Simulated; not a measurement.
The system is Ge.

```xyz
2
Lattice="-2.5745 2.5745 1.3974 2.5745 -2.5745 1.3974 2.5745 2.5745 -1.3974" Properties=species:S:1:pos:R:3 pbc="T T T"
Ge    0.0000    0.0000    1.3974
Ge    2.5745    0.0000    0.6987
```

This isn't the form of Ge at room conditions, which is diamond.

Base run:

| Quantity | Value |
| --- | --- |
| Program | unnamed code |
| Functional | r2SCAN |
| Potentials or basis | all-electron LAPW, scalar-relativistic |
| Cutoff | 254 eV (chosen from the basis error) |
| Basis error allowed | 0.001 eV/atom |
| k mesh | 11 × 11 × 11 |
| Occupations | fermi-dirac, width 0.05 eV |
| Spin | no spin polarisation |

Its results: pressure 0.6 GPa.

The run is repeated on the same cell with these changes: functional from r2SCAN to PBEsol. What comes out?

Pressure -0.6 GPa.

Time and hardware: of two timed runs behind this (inputs of 2 atoms), the shorter needed 32 s of wall time and the longer 38 s, on one thread of Arm Neoverse V1. The hosts were shared with other jobs. The program was a development build.
